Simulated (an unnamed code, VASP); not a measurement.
**Sn3Ge: VASP beside the unnamed code**

File INCAR:

```
SYSTEM = Sn3Ge
PREC = Accurate
ENCUT = 520
EDIFF = 1E-7
ISMEAR = -1
SIGMA = 0.05
LREAL = .FALSE.
LASPH = .TRUE.
NELM = 100
ALGO = Normal
ISIF = 2
LWAVE = .FALSE.
LCHARG = .FALSE.
GGA = PE
NBANDS = 36
```

File KPOINTS:

```
regular mesh
0
G
  6 6 6
  0 0 0
```

POSCAR

```
Sn3Ge
1.0
    0.0000000000      3.6839278406      3.6839278406
    3.6839278406      0.0000000000      3.6839278406
    3.6839278406      3.6839278406      0.0000000000
Sn Ge
3 1
Direct
    0.5000000000      0.5000000000      0.5000000000
    0.7500000000      0.7500000000      0.7500000000
    0.2500000000      0.2500000000      0.2500000000
    0.0000000000      0.0000000000      0.0000000000
```

input.yaml

```yaml
crystal:
  lattice:
    - [0.0, 3.6839278406, 3.6839278406]
    - [3.6839278406, 0.0, 3.6839278406]
    - [3.6839278406, 3.6839278406, 0.0]
  atoms:
    - { symbol: Sn, position: [0.5, 0.5, 0.5] }
    - { symbol: Sn, position: [0.75, 0.75, 0.75] }
    - { symbol: Sn, position: [0.25, 0.25, 0.25] }
    - { symbol: Ge, position: [0.0, 0.0, 0.0] }
hamiltonian:
  xc: pbe
  pseudopotentials: { kind: paw }
kpoints:
  mp_grid: { grid: [6, 6, 6] }
scf:
  occupations: { method: fermi_dirac, width: 0.05 }
output:
  forces: true
  stress: true
  eigenvalues: true
  write_density: true
  write_potential: true
  elf: true
  volumetric_format: npy
```

Change from the starting cell: volume scaled by 0.98.

Alike in both runs: task single point; functional PBE; k mesh 6 × 6 × 6; occupations fermi-dirac, width 0.05 eV; no spin polarisation.

|  | VASP | unnamed code |
| --- | --- | --- |
| version | VASP 6.6.1 | unnamed code |
| potentials or method | VASP PAW PBE potentials, release 64 (Sn_d, Ge_d) | unnamed-code PAW |
| plane-wave cutoff (eV) | 520 | 420 |
| valence electrons in the cell | 56 | 56 |

```tsv
	VASP	unnamed code	unnamed code less VASP
gap on the k mesh at the Fermi level (eV)	none	none	-
pressure (GPa)	1.3	1.3	+0.04
```

A gap of «none» marks a metal or a gap that the smearing closes.

Cost of the runs:

- unnamed code: 2 s of wall time on 2 threads of an Intel Xeon at 2.6 GHz (Ice Lake), started by `dft run input.yaml --threads 2 --pin off --max-ram 5120MiB --backend cpu --events-out ev --progress --plain --runs-dir out`.

Each run was timed once on a host shared with other jobs, which can slow it. A run may also have computed things that aren't shown. The unnamed code was a development build.
